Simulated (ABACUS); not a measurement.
Wanted: the native input for an ABACUS 3.10.1 run.

```
Task                                          : single point
Functional                                    : PBE
Potentials or basis                           : PseudoDojo NC SR 0.4.1 PBE standard
Cutoff                                        : 1143 eV
Density cutoff                                : 4572 eV
Basis                                         : plane waves
k mesh                                        : 6 × 6 × 6
Occupations                                   : fermi-dirac, width 0.05 eV
Spin                                          : no spin polarisation
Radial cutoff of the potentials (pseudo_rcut) : 10 bohr
SCF threshold on the density                  : 1e-08
Max SCF steps                                 : 100
Eigensolver                                   : dav
Mixing                                        : broyden
Mixing share                                  : 0.7
Symmetry key                                  : 1
Bands                                         : 27
```

Crystal: ZrPbO3.

```
CELL_PARAMETERS angstrom
4.20893 0.00000 0.00000
0.00000 4.20893 0.00000
0.00000 0.00000 4.20893
ATOMIC_POSITIONS crystal
Pb 0.50000 0.50000 0.50000
Zr 0.00000 0.00000 0.00000
O 0.00000 0.50000 0.00000
O 0.00000 0.00000 0.50000
O 0.50000 0.00000 0.00000
```

The cell is a database's computed one.

The input as run:

INPUT

```
INPUT_PARAMETERS
suffix              ZrPbO3
calculation         scf
basis_type          pw
pseudo_dir          ./
symmetry            1
dft_functional      pbe
ecutwfc             84
pseudo_rcut         10
nspin               1
nbands              27
ks_solver           dav
smearing_method     fd
smearing_sigma      0.00367493
scf_thr             1e-08
scf_nmax            100
mixing_type         broyden
mixing_beta         0.7
cal_force           1
cal_stress          1
kpar                4
```

STRU

```
ATOMIC_SPECIES
Pb 207.2000 Pb.upf
Zr 91.2240 Zr.upf
O 15.9990 O.upf

LATTICE_CONSTANT
1.8897261246

LATTICE_VECTORS
4.2089330000 0.0000000000 0.0000000000
0.0000000000 4.2089330000 0.0000000000
0.0000000000 0.0000000000 4.2089330000

ATOMIC_POSITIONS
Direct

Pb
0.0
1
0.5000000000 0.5000000000 0.5000000000 1 1 1

Zr
0.0
1
0.0000000000 0.0000000000 0.0000000000 1 1 1

O
0.0
3
0.0000000000 0.5000000000 0.0000000000 1 1 1
0.0000000000 0.0000000000 0.5000000000 1 1 1
0.5000000000 0.0000000000 0.0000000000 1 1 1
```

KPT

```
K_POINTS
0
Gamma
6 6 6 0 0 0
```

Potentials or basis: PseudoDojo NC SR 0.4.1 PBE standard, plane waves.

Run with:

```bash
$ OMP_NUM_THREADS=1 mpirun -np 4 abacus > log
```

It gave:

```yaml
Pressure: -2.6 GPa
Band_gap_on_the_k_mesh: 2.29 eV, indirect (least direct gap 2.43 eV)
```

Caveat: there are fewer bands than atomic start orbitals, so a level may be missed at k points of high symmetry; spin-orbit coupling is left out, which as a rule narrows the gap of such compounds by several tenths of an eV.

It took 9.2 s on 4 MPI ranks on AMD EPYC 9R45 96-Core Processor (Zen 5), with other jobs on the host, peak memory 0.6 GiB a rank.
